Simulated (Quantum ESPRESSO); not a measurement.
Input of a Quantum ESPRESSO 7.5 run:

The input scf.in:

```
&CONTROL
  calculation = 'scf'
  prefix = 'pwscf'
  outdir = './tmp'
  pseudo_dir = './pseudo'
/
&SYSTEM
  ibrav = 0
  nat = 2
  ntyp = 2
  ecutwfc = 84
  nbnd = 17
  occupations = 'smearing'
  smearing = 'fd'
  degauss = 0.00367493
  force_symmorphic = .true.
/
&ELECTRONS
  conv_thr = 4d-10
  electron_maxstep = 120
  mixing_beta = 0.5
/
ATOMIC_SPECIES
Bi   208.9804 Bi.upf
O     15.9990 O.upf
CELL_PARAMETERS angstrom
   1.9998985427    1.1546419620    3.1223286876
  -1.9998985427    1.1546419620    3.1223286876
   0.0000000000   -2.3092839240    3.1223286876
ATOMIC_POSITIONS crystal
Bi     0.0072720000    0.0072720000    0.0072720000
O      0.2677280000    0.2677280000    0.2677280000
K_POINTS automatic
10 10 10 0 0 0
```

File nscf.in:

```
&CONTROL
  calculation = 'nscf'
  prefix = 'pwscf'
  outdir = './tmp'
  pseudo_dir = './pseudo'
/
&SYSTEM
  ibrav = 0
  nat = 2
  ntyp = 2
  ecutwfc = 84
  nbnd = 41
  occupations = 'smearing'
  smearing = 'fd'
  degauss = 0.00367493
  force_symmorphic = .true.
/
&ELECTRONS
  conv_thr = 1d-08
  diago_full_acc = .true.
  diago_thr_init = 1d-06
/
ATOMIC_SPECIES
Bi   208.9804 Bi.upf
O     15.9990 O.upf
CELL_PARAMETERS angstrom
   1.9998985427    1.1546419620    3.1223286876
  -1.9998985427    1.1546419620    3.1223286876
   0.0000000000   -2.3092839240    3.1223286876
ATOMIC_POSITIONS crystal
Bi     0.0072720000    0.0072720000    0.0072720000
O      0.2677280000    0.2677280000    0.2677280000
K_POINTS automatic
10 10 10 0 0 0
```

Potentials or basis: PseudoDojo 0.4.1 SR PBEsol standard.

The run is started by

```bash
$ OMP_NUM_THREADS=1 pw.x -in scf.in > scf.out
$ OMP_NUM_THREADS=1 pw.x -in nscf.in > nscf.out
```

**Question.** What does it give for the band gap on the k mesh, mean-field level?

**Answer.** None (metal or under the smearing width).

Caveat: spin-orbit coupling is left out, which moves the levels of the heavy elements; an odd number of electrons without spin polarisation forces a metal; a magnetic or distorted state may lie lower.

Cost: the PBEsol single point behind this (2 atoms in its input) took 4.2 min (wall time) on one thread of Arm Neoverse V1. The host was shared, so the time is rough.
